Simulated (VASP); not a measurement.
CdO, 2 atoms in the cell. The typed cell holds 2 atoms: a = 3.321 Å, b = 3.321 Å, c = 3.321 Å, α = 60.00°, β = 60.00°, γ = 60.00°.  The cell isn't the ideal one: all atoms moved at random, sigma 0.4 Å a component.

```yaml
Program: VASP 6.6.1
Task: single point
Functional: PBE
Potentials_or_basis: VASP PAW PBE potentials, release 64 (Cd, O)
Cutoff: 520 eV
k_mesh: 10 × 10 × 10
Occupations: fermi-dirac, width 0.05 eV
Spin: no spin polarisation
Further_INCAR_settings: ALGO = Normal; EDIFF = 1e-07; NBANDS = 16
```

Potentials or basis: VASP PAW PBE potentials, release 64 (Cd, O).

The run is started by

```console
$ cat potpaw_PBE.64/Cd/POTCAR potpaw_PBE.64/O/POTCAR > POTCAR
$ mpirun -np 1 vasp_std > vasp.out
```

Hardware: 1 thread of AMD EPYC 9R45 96-Core Processor (Zen 5) (shared host).

Q: How long does it take, and how much memory?

A: Run time: 2.4 min on 1 thread of AMD EPYC 9R45 96-Core Processor (Zen 5), on a shared host, peak memory 0.3 GiB. Counts: scf iterations 14, k points 504.
